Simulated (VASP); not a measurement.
TiRh under changes of volume

One of the cells (14.091 Å³/atom); the others are scaled copies at fixed shape and fractional positions:

```
CELL_PARAMETERS angstrom
2.88566 0.00000 0.00000
0.00000 2.88566 0.00000
0.00000 0.00000 3.38430
ATOMIC_POSITIONS crystal
Rh 0.00000 0.00000 0.00000
Ti 0.50000 0.50000 0.50000
```

| Quantity | Value |
| --- | --- |
| Program | VASP 6.6.1 |
| Functional | LDA |
| Potentials or basis | VASP PAW LDA potentials, release 64 (Rh_pv, Ti_sv) |
| Cutoff | 520 eV |
| k mesh | 8 × 8 × 8 |
| Occupations | fermi-dirac, width 0.05 eV |
| Spin | no spin polarisation |

```csv
volume (Å³/atom),energy over the lowest point (meV/atom),pressure (GPa)
13.527,17.37,10.0
13.809,4.30,4.8
14.091,0.00,0.0
14.372,?,?
14.654,14.23,-8.0
```

Question: What does the run at 14.372 Å³/atom give?

Answer: Energy over the lowest point 3.57 meV/atom; pressure -4.2 GPa.

Worked out: A Birch-Murnaghan fit of order 2 (a polynomial in V^(-2/3)) to the other rows has its minimum at 14.10 Å³/atom with B0 = V·E''(V) = 223 GPa at fixed shape and positions, which overstates the stiffness. It gives 3.54 meV/atom at 14.372 Å³/atom, against the run's 3.57, and -dE/dV = -4.1 GPa, against -4.2.

Energies are extrapolated to zero smearing.

Timing: 5 timed runs behind this (LDA equation of state; inputs of 2 atoms) took 22 to 34 s of wall time each (median 29 s), on one MPI rank of Intel Xeon Platinum 8488C (Sapphire Rapids). Launch command: `mpirun -np 1 vasp_std > vasp.out`. The hosts were shared with other jobs, which can slow a run.
